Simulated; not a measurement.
# CaMn2P2 (P-3m1): reference runs

How does CaMn2P2 come out in PBE? The cell is run as given and disturbed.

Everything below comes from runs of the program. Logs are shortened: lines on timing, memory, paths and dates and some standing lists are left out, and cuts for length are marked.

**Experimental background.**

From “First-order transitions at the Neel temperatures of trigonal SrMn2P2 and CaMn2P2 single crystals containing corrugated-honeycomb Mn sublattices”, 2021, arxiv:2105.02394, for a bulk crystal of CaMn2P2: band gap 0.088 ± 0.001 eV (from transport).

How close the calculation comes is told below.

## (1) The structure

It takes space group P-3m1 (No. 164, trigonal). Conventional cell: a = 3.795 Å, b = 3.795 Å, c = 6.782 Å, α = 90.00°, β = 90.00°, γ = 120.00°. Mn (site symmetry 3m) is surrounded by 4 P at 2.27 to 2.30 Å. Around Ca (site symmetry -3m) lie 6 P at 2.91 Å. Around P (site symmetry 3m) lie 4 Mn at 2.27 to 2.30 Å.

The cell is a database's computed one.

## (2) Single point, PBE, collinear spin, ferromagnetic start

input.yaml

```yaml
crystal:
  lattice:
    - [3.7945547274, 0.0, 0.0]
    - [-1.8972773637, 3.28618079, 0.0]
    - [0.0, 0.0, 6.781744]
  atoms:
    - { symbol: Mn, position: [0.6666666667, 0.3333333333, 0.38335], spin: 4.0 }
    - { symbol: Mn, position: [0.3333333333, 0.6666666667, 0.61665], spin: 4.0 }
    - { symbol: Ca, position: [0.0, 0.0, 0.0] }
    - { symbol: P, position: [0.3333333333, 0.6666666667, 0.281995] }
    - { symbol: P, position: [0.6666666667, 0.3333333333, 0.718005] }
hamiltonian:
  xc: pbe
  pseudopotentials: { kind: paw }
magnetization:
  spin_polarized: true
kpoints:
  mp_grid: { grid: [8, 8, 4] }
scf:
  occupations: { method: fermi_dirac, width: 0.05 }
output:
  forces: true
  stress: true
  eigenvalues: true
```

Potentials or basis: built-in PAW.

Launch:

```bash
> dft run input.yaml --threads 2 --pin off --max-ram 5120MiB --backend cpu --events-out ev --progress --plain --runs-dir out
```

The program printed:

```text
Warning: RAYON_NUM_THREADS=2 ignored (pool sized by the plan → 2); use --threads N
Engine: dft, aarch64-unknown-linux-gnu
Pseudopotentials: kind: paw
Pseudopotential: Mn, paw, valence charge 15, recommended cutoff 420 eV (normal), Mn.paw
Pseudopotential: Ca, paw, valence charge 10, recommended cutoff 420 eV (normal), Ca.paw
Pseudopotential: P, paw, valence charge 5, recommended cutoff 420 eV (normal), P.paw
Functional definition: PBE
  parameter kappa = 0.804
  parameter beta = 0.06672455060314922
  exchange = pbe_x(kappa = kappa, mu = beta*pi^2/3)
  correlation = pbe_c(beta = beta)
Crystal: 5 atoms, lattice volume = 84.566 Å³
Basis set: ecut = 420 eV, 1643 PW (Γ), exchange–correlation on 54×54×96 points (8 copies of the dense FFT grid, shifted against one another)
Bands: 35, of which v1, the nominal top of the filled ones, is band 25 counted from 1 (24 counted from 0)
Symmetry: 12 space group operations
Space group: P-3m1 (ITA 164), of the structure as read, at distance tolerance 4.4e-5 Å
Magnetic group: BNS 164.85 (UNI 1315), of the structure as read, at distance tolerance 4.4e-5 Å
k-points: 35 of 256
Non-local potential: Mn, projectors of the file, l = 0: 3, l = 1: 2, l = 2: 3, l = 3: 1
Non-local potential: Ca, projectors of the file, l = 0: 3, l = 1: 2, l = 2: 2
Non-local potential: P, projectors of the file, l = 0: 2, l = 1: 2, l = 2: 2
PAW form: soft (Blöchl's): semilocal exchange-correlation on the pseudo side does not see the compensation charge
PAW one-centre angular grid: Mn, 590 points (default); XC on 64 Gauss nodes
PAW one-centre angular grid: Ca, 110 points (default); XC on 64 Gauss nodes
PAW one-centre angular grid: P, 110 points (default); XC on 64 Gauss nodes
Initial density: superposition of atomic densities (chi_scale 0.1, normalization cell, long waves kept (reshape's long-wave potential 0.13 eV rms))
Starting moments: Σ|m| = 8 μB on 2 of 5 sites
Initial wavefunctions: pseudopotential atomic-orbital guess
Functional: x = pbe(κ = 0.804, μ = 0.2195149727645171), c = pbe(β = 0.06672455060314922)
SCF iter   1: F=—  HF=-11131.236024 eV  |F-HF|=—  |Δ(HF+E_count)|=         —  Δρ=1.25e-1 (↑1.25e-1 ↓6.85e-2)  dr2=1.05e1  dr2_m=6.76e0  M=3.964 μB ∫|m|=4.605 μB  β_m=0.30  ethr=3.10e-3  ⟨swp⟩=9.9  Hψ=13222  notcnv=0
Mixer restart at iter 1: flushing history
preconditioner: auto → Kerker (q_TF=auto, 2.500 Å⁻¹)  [metal: Δε(μ)=0.004 eV  Ē_g=6.381 eV  σ=0.050 eV  W_gap=0.02  n_scr=22 (ndim 8)  ℏωp=20.6 eV  f_vac=0.000  D(μ)=3.26/eV (n_scr^D=22)]
spin=Collinear: Kerker preconditioning applied to the charge; magnetization (m = ρ↑ − ρ↓) channel mixes plain (no charge-response kernel on spin).
SCF iter   2: F=—  HF=-11128.317499 eV  |F-HF|=—  |Δ(HF+E_count)|=    2.92e0  Δρ=5.67e-2 (↑5.55e-2 ↓5.67e-2)  dr2=2.24e0  dr2_m=2.25e0  M=4.319 μB ∫|m|=4.944 μB  β_m=0.45  ethr=3.10e-3  ⟨swp⟩=3.6  Hψ=4976  notcnv=0  defer=171
SCF iter   3: F=—  HF=-11128.943682 eV  |F-HF|=—  |Δ(HF+E_count)|=   6.26e-1  Δρ=3.09e-2 (↑2.83e-2 ↓3.09e-2)  dr2=3.47e-1  dr2_m=6.36e-1  M=4.135 μB ∫|m|=4.714 μB  β_m=0.60  ethr=3.10e-3  ⟨swp⟩=3.1  Hψ=3944  notcnv=0  defer=169
SCF iter   4: F=—  HF=-11129.435479 eV  |F-HF|=—  |Δ(HF+E_count)|=   4.92e-1  Δρ=8.50e-3 (↑4.66e-3 ↓8.50e-3)  dr2=3.22e-1  dr2_m=6.29e-3  M=3.952 μB ∫|m|=4.504 μB  β_m=0.77  ethr=6.94e-4  ⟨swp⟩=3.2  Hψ=4286  notcnv=0  defer=163
SCF iter   5: F=—  HF=-11129.371412 eV  |F-HF|=—  |Δ(HF+E_count)|=   6.41e-2  Δρ=5.08e-3 (↑5.08e-3 ↓4.10e-3)  dr2=5.47e-2  dr2_m=3.10e-4  M=3.820 μB ∫|m|=4.334 μB  β_m=0.80  ethr=6.45e-4  ⟨swp⟩=3.1  Hψ=4137  notcnv=0  defer=166
SCF iter   6: F=—  HF=-11129.393498 eV  |F-HF|=—  |Δ(HF+E_count)|=         —  Δρ=3.13e-3 (↑3.13e-3 ↓1.76e-3)  dr2=1.59e-2  dr2_m=4.39e-4  M=3.850 μB ∫|m|=4.368 μB  β_m=0.80  ethr=1.09e-4  ⟨swp⟩=2.3  Hψ=3831  notcnv=0  defer=171
Mixer restart at iter 6: flushing history
SCF iter   7: F=—  HF=-11129.399740 eV  |F-HF|=—  |Δ(HF+E_count)|=   6.24e-3  Δρ=3.74e-3 (↑3.74e-3 ↓7.23e-4)  dr2=9.40e-3  dr2_m=2.57e-3  M=3.910 μB ∫|m|=4.425 μB  β_m=0.61  ethr=3.19e-5  ⟨swp⟩=2.2  Hψ=4620  notcnv=0  defer=171
SCF iter   8: F=—  HF=-11129.396149 eV  |F-HF|=—  |Δ(HF+E_count)|=   3.59e-3  Δρ=5.56e-4 (↑4.92e-4 ↓5.56e-4)  dr2=4.94e-4  dr2_m=1.35e-4  M=3.887 μB ∫|m|=4.402 μB  β_m=0.81  ethr=1.88e-5  ⟨swp⟩=2.3  Hψ=3929  notcnv=0  defer=171
SCF iter   9: F=—  HF=-11129.396273 eV  |F-HF|=—  |Δ(HF+E_count)|=   1.23e-4  Δρ=5.32e-4 (↑5.32e-4 ↓1.30e-4)  dr2=2.68e-4  dr2_m=4.12e-5  M=3.895 μB ∫|m|=4.411 μB  β_m=0.90  ethr=9.88e-7  ⟨swp⟩=2.0  Hψ=3352  notcnv=0  defer=171
SCF iter  10: F=—  HF=-11129.396263 eV  |F-HF|=—  |Δ(HF+E_count)|=   9.11e-6  Δρ=7.53e-5 (↑7.53e-5 ↓4.66e-5)  dr2=1.83e-5  dr2_m=3.07e-7  M=3.892 μB ∫|m|=4.408 μB  β_m=0.95  ethr=5.35e-7  ⟨swp⟩=2.0  Hψ=3118  notcnv=0  defer=171
SCF iter  11: F=—  HF=-11129.396266 eV  |F-HF|=—  |Δ(HF+E_count)|=   2.57e-6  Δρ=4.46e-5 (↑4.46e-5 ↓1.47e-5)  dr2=2.75e-6  dr2_m=2.48e-7  M=3.891 μB ∫|m|=4.408 μB  β_m=0.98  ethr=3.66e-8  ⟨swp⟩=2.0  Hψ=3244  notcnv=0  defer=171
SCF iter  12: F=—  HF=-11129.396266 eV  |F-HF|=—  |Δ(HF+E_count)|=   5.75e-8  Δρ=1.94e-5 (↑1.94e-5 ↓5.78e-6)  dr2=6.87e-7  dr2_m=4.09e-8  M=3.892 μB ∫|m|=4.408 μB  β_m=0.96  ethr=5.49e-9  ⟨swp⟩=1.9  Hψ=2939  notcnv=0  defer=171
SCF iter  13: F=—  HF=-11129.396266 eV  |F-HF|=—  |Δ(HF+E_count)|=   7.66e-8  Δρ=2.79e-6 (↑2.79e-6 ↓1.33e-6)  dr2=2.00e-8  dr2_m=5.64e-10  M=3.892 μB ∫|m|=4.408 μB  β_m=0.98  ethr=1.37e-9  ⟨swp⟩=2.0  Hψ=2797  notcnv=0  defer=171
SCF iter  14: F=-11129.396266 eV  HF=-11129.396266 eV  |F-HF|=9.09e-11  |Δ(HF+E_count)|=  5.73e-10  Δρ=3.08e-7 (↑3.08e-7 ↓2.67e-7)  dr2=2.82e-10  dr2_m=2.95e-12  M=3.892 μB ∫|m|=4.408 μB  ethr=4.00e-11  ⟨swp⟩=9.8  Hψ=11896  notcnv=0
SCF 1 converged in 14 iterations: F = -11129.396266 eV  dr2 = 2.82e-10
SCF converged after 14 iterations
Magnetization: 3.8917 μB (26.9459 up, 23.0541 down)
Absolute magnetization: 4.4103 μB (∫|ρ↑−ρ↓|, with the PAW one-centre terms)
Spin contamination: 0.1330 ħ² per cell (⟨S²⟩ above its minimum at these occupations)
Per-site moments (μB) at R_I (Å): [(1.8694701472617856, 0.9361871220569997), (1.8694701472617858, 0.936187122057), (-0.0009555775510788516, 1.1995802667296849), (-0.07811780763823048, 0.936187122057), (-0.07811780763823041, 0.9361871220569997)]
Free energy (F): -11129.396266 eV
Harris-Foulkes:  -11129.396266 eV  (|F-HF|=9.09e-11)
Internal energy: -11129.367858 eV  (E = F + TS)
E sigma→0 (E₀):  -11129.382062 eV
Entropy (-TS):   -0.028408 eV (-5.682 meV/atom)
Fermi energy:    11.058777 eV
--- Per-component energies (eV) ---
  E_band       = -646.663217
  E_kinetic    = 1038.702055
  E_local      = -6184.882005  (includes V_loc(G=0)·N_el)
  E_nonlocal   = 613.517336
  E_hartree    = 2576.637784
  E_xc         = -491.728841
  E_vxc        = -589.323531  (∫ρ·V_xc dr)
  E_paw        = -4597.578190  (= ΣΔE_a)
  E_vpaw       = -677.953724  (= ΣTr[D̂ρ^β])
  E_aug_tail   = -0.000020  (compensation charges beyond the density's cutoff)
  E_ewald      = -4084.035975
  E_smearing   = -0.028408  (= −TS)
  E_closure    = 0.000000  (closes the sum)
  Σ components = -11129.396266   (vs F -11129.396266, Δ=0.00e0)
--- Forces (eV/Å), atoms counted from 1 ---
  atom   1  Mn     0.00000000     0.00000000     0.05674390
  atom   2  Mn    -0.00000000    -0.00000000    -0.05674390
  atom   3  Ca     0.00000000    -0.00000000     0.00000000
  atom   4  P     -0.00000000     0.00000000     0.02843411
  atom   5  P      0.00000000    -0.00000000    -0.02843411
  max |Σ_I F_I| component: 6.94e-18 eV/Å
--- Stress (GPa, compression-positive) ---
       -0.400709      -0.000000      -0.000000
       -0.000000      -0.400709       0.000000
       -0.000000       0.000000      -0.591977
  P = ⅓ Tr σ = -0.4645 GPa (-4.645 kbar)
--- Band table (eV; the first three rows and the last of 70) ---
  k-point 0 ↑: bands = ["-69.0192", "-68.9925", "-37.8756", "-37.8756", "-37.8073", "-37.8073", "-37.6668", "-37.5973", "-29.3938", "-10.4920", "-10.3893", "-10.3893", "-0.9858", "0.3633", "5.8430", "7.0315", "7.0315", "7.1184", "7.3542", "7.3542", "9.1336", "9.1336", "9.8199", "10.3078", "10.3078", "12.4659", "12.4659", "13.0837", "13.4692", "13.8190", "13.8190", "14.7076", "14.7076", "14.8868", "15.4952"]
  k-point 1 ↑: bands = ["-69.0192", "-68.9925", "-37.8756", "-37.8756", "-37.8073", "-37.8073", "-37.6668", "-37.5973", "-29.3938", "-10.4926", "-10.3893", "-10.3893", "-0.8718", "0.1912", "5.9500", "6.9927", "6.9927", "7.1929", "7.3929", "7.3929", "9.1787", "9.1787", "9.8163", "10.2652", "10.2652", "12.0738", "12.5152", "12.5152", "13.4843", "13.4843", "14.3906", "14.8410", "14.8410", "15.3992", "15.6057"]
  k-point 2 ↑: bands = ["-69.0192", "-68.9925", "-37.8756", "-37.8756", "-37.8073", "-37.8073", "-37.6668", "-37.5973", "-29.3938", "-10.4933", "-10.3893", "-10.3893", "-0.7091", "-0.0270", "6.0504", "6.9603", "6.9603", "7.2815", "7.4252", "7.4252", "9.2262", "9.2262", "9.8180", "10.2214", "10.2214", "11.5686", "12.5876", "12.5876", "13.2146", "13.2146", "14.7656", "14.8767", "14.8767", "15.2611", "16.3855"]
  k-point 34 ↓: bands = ["-66.8552", "-66.8512", "-35.7543", "-35.7490", "-35.6896", "-35.6188", "-35.6086", "-35.5882", "-29.3769", "-10.5371", "-10.4855", "-10.4522", "0.6034", "0.7893", "6.2959", "6.3913", "7.2834", "7.3084", "8.2865", "8.2874", "9.8027", "10.3053", "10.5942", "10.7538", "11.4145", "11.9550", "12.0672", "12.6380", "12.9353", "13.6073", "14.7040", "15.2008", "16.0850", "16.6175", "17.3494"]
```

It took 10 s on 2 threads of Arm Neoverse V1, shared host; peak memory 0.48 GiB.

Results:

| Property | Result |
| --- | --- |
| Free energy | -11129.3963 eV |
| Pressure | -0.5 GPa |
| Largest force | 0.057 eV/Å |
| Band gap on the k mesh | none (metal or under the smearing width) |
| Net moment | 3.89 μB per cell |
| Absolute moment | 4.41 μB per cell |
| Site moments | Mn +1.87; Ca -0.00; P -0.08 μB |

Forces on the atoms (eV/Å):
```
Mn   0.000  0.000  0.057
Mn   0.000  0.000 -0.057
Ca   0.000  0.000  0.000
P    0.000  0.000  0.028
P    0.000  0.000 -0.028
```

Stress tensor (GPa, compression positive):
```
-0.40  0.00  0.00
 0.00 -0.40  0.00
 0.00  0.00 -0.59
```

Levels at points of the mesh, in eV from the Fermi level:
Spin up:
```tsv
k point	band 23	band 24	band 25	band 26	band 27	band 28	band 29	band 30	band 31	band 32
(0.00, 0.00, 0.00)	-1.24	-0.75	-0.75	1.41	1.41	2.02	2.41	2.76	2.76	3.65
(0.00, 0.00, -0.50)	-1.24	-0.84	-0.84	0.51	1.53	1.53	2.16	2.16	3.71	3.82
(0.00, -0.50, 0.00)	-1.89	-1.46	-0.92	-0.86	-0.77	-0.62	0.16	1.52	3.20	4.83
(0.00, -0.50, -0.50)	-1.86	-1.55	-0.92	-0.91	-0.86	-0.42	0.99	1.92	2.34	4.24
```
Spin down:
```csv
k point,band 19,band 20,band 21,band 22,band 23,band 24,band 25,band 26,band 27,band 28
"(0.00, 0.00, 0.00)",-2.93,-2.93,-0.71,-0.71,0.62,0.83,0.83,2.21,2.46,2.46
"(0.00, 0.00, -0.50)",-2.80,-2.80,-0.54,-0.54,0.64,0.64,0.74,1.28,2.10,2.10
"(0.00, -0.50, 0.00)",-2.88,-2.42,-1.14,-0.94,-0.32,0.28,0.37,0.73,0.93,0.97
"(0.00, -0.50, -0.50)",-2.73,-2.57,-1.00,-0.90,-0.36,-0.14,0.63,0.73,1.07,1.07
```

Caveat: only a ferromagnetic start was run, and an antiferromagnetic order may lie lower in energy.

## (3) Single point, PBE, collinear spin, ferromagnetic start (atoms moved at random, drawn with an rms of 0.05 Å)

input.yaml

```yaml
crystal:
  lattice:
    - [3.7945547274, 0.0, 0.0]
    - [-1.8972773637, 3.28618079, 0.0]
    - [0.0, 0.0, 6.781744]
  atoms:
    - { symbol: Mn, position: [0.67593, 0.326175, 0.386833], spin: 4.0 }
    - { symbol: Mn, position: [0.346563, 0.681998, 0.614352], spin: 4.0 }
    - { symbol: Ca, position: [-0.028938, -0.016453, 0.001691] }
    - { symbol: P, position: [0.34019, 0.656883, 0.278347] }
    - { symbol: P, position: [0.652081, 0.318516, 0.716923] }
hamiltonian:
  xc: pbe
  pseudopotentials: { kind: paw }
magnetization:
  spin_polarized: true
kpoints:
  mp_grid: { grid: [8, 8, 4] }
scf:
  occupations: { method: fermi_dirac, width: 0.05 }
output:
  forces: true
  stress: true
  eigenvalues: true
```

Potentials or basis: built-in PAW.

Launch:

```bash
> dft run input.yaml --threads 2 --pin off --max-ram 5120MiB --backend cpu --events-out ev --progress --plain --runs-dir out
```

Run time: 70 s. Hardware: 2 threads of Arm Neoverse V1, shared host; peak memory 0.76 GiB.

It converged, with:

- Free energy: -11129.2981 eV
- Pressure: 0.1 GPa
- Largest force: 1.244 eV/Å
- Band gap on the k mesh: none (metal or under the smearing width)
- Net moment: 3.89 μB per cell
- Absolute moment: 4.41 μB per cell
- Site moments: Mn +1.90, +1.80; Ca -0.00; P -0.08, -0.07 μB

Forces on the atoms (eV/Å):
```
Mn  -0.164  0.056 -0.409
Mn  -0.316 -1.203  0.005
Ca   0.418  0.123 -0.142
P   -0.192  0.061  0.313
P    0.255  0.963  0.233
```

Stress tensor (GPa, compression positive):
```
-1.60 -0.20 -0.04
-0.20  1.23  0.40
-0.04  0.40  0.60
```

Levels at points of the mesh, in eV from the Fermi level:
Spin up:
| k point | band 23 | band 24 | band 25 | band 26 | band 27 | band 28 | band 29 | band 30 | band 31 | band 32 |
| --- | --- | --- | --- | --- | --- | --- | --- | --- | --- | --- |
| (0.00, 0.00, 0.00) | -1.20 | -0.74 | -0.71 | 1.33 | 1.39 | 1.98 | 2.37 | 2.64 | 2.74 | 3.64 |
| (0.00, 0.00, -0.50) | -1.21 | -0.83 | -0.79 | 0.45 | 1.41 | 1.52 | 2.05 | 2.18 | 3.71 | 3.80 |
| (0.00, -0.50, 0.00) | -1.91 | -1.48 | -0.95 | -0.88 | -0.85 | -0.68 | 0.22 | 1.49 | 3.14 | 4.75 |
| (0.00, -0.50, -0.50) | -1.88 | -1.57 | -1.05 | -0.94 | -0.82 | -0.38 | 0.82 | 1.85 | 2.43 | 4.15 |
| (-0.50, 0.00, 0.00) | -1.83 | -1.44 | -0.90 | -0.80 | -0.62 | -0.58 | 0.16 | 1.60 | 3.20 | 4.68 |
| (-0.50, 0.00, -0.50) | -1.79 | -1.57 | -0.92 | -0.80 | -0.72 | -0.42 | 1.00 | 2.00 | 2.37 | 4.22 |
| (-0.50, -0.50, 0.00) | -1.88 | -1.43 | -0.90 | -0.82 | -0.65 | -0.65 | 0.11 | 1.53 | 3.24 | 4.79 |
| (-0.50, -0.50, -0.50) | -1.86 | -1.54 | -0.93 | -0.82 | -0.75 | -0.45 | 0.96 | 1.95 | 2.34 | 4.16 |
Spin down:
| k point | band 19 | band 20 | band 21 | band 22 | band 23 | band 24 | band 25 | band 26 | band 27 | band 28 |
| --- | --- | --- | --- | --- | --- | --- | --- | --- | --- | --- |
| (0.00, 0.00, 0.00) | -2.92 | -2.84 | -0.84 | -0.58 | 0.71 | 0.84 | 0.85 | 2.15 | 2.37 | 2.43 |
| (0.00, 0.00, -0.50) | -2.80 | -2.71 | -0.69 | -0.40 | 0.64 | 0.67 | 0.79 | 1.24 | 1.99 | 2.09 |
| (0.00, -0.50, 0.00) | -2.82 | -2.33 | -1.15 | -0.86 | -0.41 | 0.22 | 0.36 | 0.56 | 0.93 | 1.02 |
| (0.00, -0.50, -0.50) | -2.68 | -2.47 | -0.93 | -0.92 | -0.39 | -0.21 | 0.48 | 0.69 | 1.05 | 1.13 |
| (-0.50, 0.00, 0.00) | -2.96 | -2.43 | -1.14 | -0.99 | -0.32 | 0.31 | 0.46 | 0.80 | 1.04 | 1.08 |
| (-0.50, 0.00, -0.50) | -2.84 | -2.56 | -1.04 | -0.86 | -0.37 | -0.06 | 0.69 | 0.86 | 1.10 | 1.15 |
| (-0.50, -0.50, 0.00) | -2.90 | -2.38 | -1.17 | -0.99 | -0.31 | 0.32 | 0.34 | 0.79 | 0.99 | 1.04 |
| (-0.50, -0.50, -0.50) | -2.74 | -2.55 | -1.05 | -0.93 | -0.37 | -0.14 | 0.69 | 0.80 | 1.10 | 1.19 |

Caveat: only a ferromagnetic start was run, and an antiferromagnetic order may lie lower in energy.

## (4) How close it comes

Step 2. Against the measured gap of CaMn2P2, 0.088 eV (from transport; “First-order transitions at the Neel temperatures of trigonal SrMn2P2 and CaMn2P2 single crystals containing corrugated-honeycomb Mn sublattices”, 2021, arxiv:2105.02394), the calculated 0.00 eV is off by -0.09 eV. The value is that of PBE on a finite k mesh, which can miss the band edges, without temperature or zero-point motion. Semilocal functionals fall short of measured gaps as a rule. The run's magnetic order (collinear spin, ferromagnetic start) needn't be the measured crystal's. The cell is a database's relaxed one, not the measured one, which moves gaps too.
